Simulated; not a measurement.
This script makes relaxations under a series of pressures of YAgS2, space group R3m with the program, Python API.

The script, `yags2_compress.py`:
```python
import argparse

import dft as az
import numpy as np

parser = argparse.ArgumentParser(description="Cell of YAgS2 under pressure.")
parser.add_argument("--functional", default="pbesol", help="exchange-correlation functional")
parser.add_argument("--kgrid", type=int, nargs=3, default=[6, 6, 6], help="k-point sampling")
parser.add_argument("--occupations", default="Fixed", help="how the bands are filled")
parser.add_argument("--tolerance", type=float, default=1e-10, help="SCF tolerance (eV)")
args = parser.parse_args()

def edges_and_angles(cell):
    cell = np.asarray(cell)
    a, b, c = np.linalg.norm(cell, axis=1)
    cosines = cell[1] @ cell[2] / (b * c), cell[0] @ cell[2] / (a * c), cell[0] @ cell[1] / (a * b)
    return (a, b, c, *np.degrees(np.arccos(cosines)))

structure = (
    az.Lattice.from_parameters(3.96893, 3.96893, 20.81835, alpha=90, beta=90, gamma=120)
    .space_group(160)
    .atom("Y", (2 / 3, 1 / 3, 0.33295))
    .atom("Ag", (0.0, 0.0, 0.14863))
    .atom("S", (0.0, 0.0, 0.26581))
    .atom("S", (2 / 3, 1 / 3, 0.07827))
    .primitive()
)

job = (
    structure.calculation()
    .functional(args.functional)
    .basis(16 * az.Ha)
    .kpoints(*args.kgrid)
    .occupations(args.occupations)
    .scf(tolerance=args.tolerance)
)

rows = []
for pressure in [-2, 0, 2, 5, 10]:
    done = job.relax(cell=True, pressure=pressure, force_tolerance=0.01).run()
    cell = done.lattice.cell_ang
    n_atoms = len(done.lattice.sites)
    volume = abs(np.linalg.det(cell)) / n_atoms
    enthalpy = done.report["free_energy_ev"] / n_atoms + pressure * volume / 160.21766
    rows.append((pressure, volume, enthalpy, *edges_and_angles(cell)))
    print(f"{pressure} GPa done: {volume:.4f} A^3/atom")

print(" P (GPa)  V (A^3/atom)  H (eV/atom)     a       b       c")
for row in rows:
    print("{:8.1f} {:12.4f} {:14.5f} {:7.4f} {:7.4f} {:7.4f}".format(*row[:6]))
p, v = np.array([row[0] for row in rows], float), np.array([row[1] for row in rows])
print("mean bulk modulus between rows (GPa):", np.round(-np.diff(p) / np.diff(np.log(v)), 1))
```

From its runs, with one value withheld:

| P (GPa) | relaxed V (Å³/atom) |
| --- | --- |
| -2 | 23.457 |
| 0 | 22.724 |
| 2 | ? |
| 5 | 21.306 |
| 10 | 20.237 |

What volume does the cell relax to at 2 GPa?

Murnaghan's form V = V0 (1 + B' P / B0)^(-1/B') through the 4 rows shown gives V0 = 22.728 Å³, B0 = 67.6 GPa and B' = 4.04, and so 22.101 Å³ an atom at 2 GPa. The run gave 22.101 Å³, 0.00 % away.

Notes:
- Spin is left out of this run.
- At a fixed pressure a relaxation lowers the enthalpy F + PV, while F alone can rise.
- This cell is a computed structure, which may not be the phase found in nature.
- Symmetry holds the cell in this phase, whether or not it is the stable one at each pressure.
- It ran for 4.5 min on 1 thread of Arm Neoverse V1, on a shared host, peak memory 0.48 GiB.
